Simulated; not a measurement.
**Two states of CaCrF6**

```yaml
crystal:
  lattice:
    - [2.64193, 1.52532, 4.67157]
    - [-2.64193, 1.52532, 4.67157]
    - [0.00000, -3.05063, 4.67157]
  atoms:
    - { symbol: Cr, position: [0.00000, 0.00000, 0.00000] }
    - { symbol: Ca, position: [0.50000, 0.50000, 0.50000] }
    - { symbol: F, position: [0.22000, 0.63000, 0.92500] }
    - { symbol: F, position: [0.92500, 0.22000, 0.63000] }
    - { symbol: F, position: [0.63000, 0.92500, 0.22000] }
    - { symbol: F, position: [0.78000, 0.37000, 0.07500] }
    - { symbol: F, position: [0.07500, 0.78000, 0.37000] }
    - { symbol: F, position: [0.37000, 0.07500, 0.78000] }
```

Level: r2SCAN; 500 eV; 4×4×4 Γ-centred mesh; fermi-dirac occupations (width 0.1 eV); the program, fixed geometry.

State A: no moments (no spin polarisation). State B: Cr1 up (collinear spin).

Question: Compare the two self-consistent states.

Answer: State B is lower by 208.2 meV an atom at zero smearing; in free energy at this smearing B lies -186.2 meV an atom from A.

```json
{"state": "A", "free energy (meV/atom)": "186.2", "largest moment in a small sphere (μB)": "0.00", "net moment (μB/cell)": "0.00", "gap on mesh (eV)": "metal", "pressure (GPa)": "-6.6", "largest force (eV/Å)": "1.25"}
{"state": "B", "free energy (meV/atom)": "0.0", "largest moment in a small sphere (μB)": "1.69", "net moment (μB/cell)": "2.00", "gap on mesh (eV)": "0.65", "pressure (GPa)": "-6.0", "largest force (eV/Å)": "1.16"}
```

Origin: a database entry at a rescaled volume. Caveats: the Fermi level lies in a narrow band between gaps, which spin or distortion may split; the k mesh is coarse if the cell is a metal.

Cost: of two timed runs behind this (inputs of 8 atoms), the shorter took 61 s of wall time and the longer 98 s, on one thread (processor not recorded). The program was a development build.
